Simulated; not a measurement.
**SrLi2SiO4, one structure, two calculations**

Cell: a Materials Project structure (computed, not necessarily an observed phase), atoms as given.

```cif
data_SrLi2SiO4
_symmetry_space_group_name_H-M 'P3_121'
_symmetry_Int_Tables_number 152
_cell_length_a 5.0812
_cell_length_b 5.0812
_cell_length_c 12.5812
_cell_angle_alpha 90.000
_cell_angle_beta 90.000
_cell_angle_gamma 120.000
loop_
_atom_site_label
_atom_site_type_symbol
_atom_site_symmetry_multiplicity
_atom_site_Wyckoff_symbol
_atom_site_fract_x
_atom_site_fract_y
_atom_site_fract_z
Li Li 6 c 0.6641 0.5920 0.7454
Sr Sr 3 b 0.4193 0.0000 0.8333
Si Si 3 a 0.2773 0.0000 0.3333
O13 O 6 c 0.5506 0.5148 0.1064
O19 O 6 c 0.0666 0.7610 0.9960
```

One atom of each set is listed.

First run. Level of theory: DFT, PBE, plane waves and PAW, scalar-relativistic, 420 eV cutoff, Γ-centred 6×6×2 k-points, Fermi–Dirac smearing 0.02 eV.

```json
{"site": "Li", "V_zz (10²¹ V/m²)": "-0.14", "η": "0.43"}
{"site": "Sr", "V_zz (10²¹ V/m²)": "-5.57", "η": "0.79"}
{"site": "Si", "V_zz (10²¹ V/m²)": "0.82", "η": "0.60"}
{"site": "O13", "V_zz (10²¹ V/m²)": "4.09", "η": "0.21"}
{"site": "O19", "V_zz (10²¹ V/m²)": "4.23", "η": "0.18"}
```

Second run. The same atoms and settings, except that the cutoff is 550 eV.

Problem. Given the first result, estimate the second.

Solution. 

| site | V_zz | η | change of V_zz |
| --- | --- | --- | --- |
| Li | -0.14 | 0.42 | 0.00 |
| Sr | -5.57 | 0.79 | 0.00 |
| Si | 0.82 | 0.60 | 0.00 |
| O13 | 4.10 | 0.21 | +0.01 |
| O19 | 4.24 | 0.18 | +0.01 |

No V_zz moves by more than 0.02.

Without spin–orbit coupling (the program notes it for Sr) the gradients can shift by some per cent, and by up to a factor of two, as the program warns. With these PAW files V_zz is typically within 2 to 3 % of all-electron values, but misses above 10 % occur on Li.

Of two timed runs behind this (inputs of 24 atoms), the shorter took 61 s of wall time and the longer 82 s, on one thread of Arm Neoverse V2. Launch command: `dft run input.yaml --threads 1 --pin off --max-ram 2560MiB --backend cpu --events-out ev --progress --plain --runs-dir out`. The hosts were shared, and the program was a development build.
